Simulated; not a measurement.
Crystal: NaVS2.

```
CELL_PARAMETERS angstrom
1.79930 1.03883 6.46105
-1.79930 1.03883 6.46105
0.00000 -2.07765 6.46105
ATOMIC_POSITIONS crystal
V 0.00000 0.00000 0.00000
S 0.73562 0.73562 0.73562
S 0.26438 0.26438 0.26438
Na 0.50000 0.50000 0.50000
```

The cell comes from a database or a generator and needn't be the stable form of this composition.

Base run:

- Program: an electronic-structure code
- Functional: r2SCAN
- Potentials or basis: built-in PAW
- Cutoff: 500 eV (not typed: the program's choice for these potentials)
- k mesh: 9 × 9 × 9
- Occupations: fermi-dirac, width 0.05 eV
- Spin: collinear spin, ferromagnetic start
- Starting moments: [2.0, 0.0, 0.0, 0.0] μB
- Hubbard terms: V d U = 3 eV

Its results: band gap on the k mesh 1.75 eV, indirect (least direct gap 1.80 eV); pressure 2.8 GPa; net moment 2.00 μB per cell; site moments V +1.85; S -0.05; Na -0.00 μB; largest force 0.191 eV/Å.

Question: The run is repeated on the same cell with these changes: hubbard terms from V d U = 3 eV to V d U = 6 eV. What comes out?

Answer: Band gap on the k mesh 2.24 eV, indirect (least direct gap 2.65 eV); pressure 5.0 GPa; net moment 2.00 μB per cell; site moments V +1.95; S -0.09; Na -0.01 μB; largest force 0.432 eV/Å.

Caveats: the magnetic or orbital state may not be the lowest; the PAW data sets come from PBE, with cores solved anew for the run's functional, which leaves a small shift of forces and pressure.

Cost: of two timed runs behind this (r2SCAN+U band structure; inputs of 4 atoms), the shorter took 2.7 min of wall time and the longer 3.5 min, on 2 threads of Arm Neoverse V2. Launch command: `dft run input.yaml --threads 2 --pin off --max-ram 5632MiB --backend cpu --events-out ev --progress --plain --runs-dir out`. The hosts were shared, so the times are rough. The program was a development build.
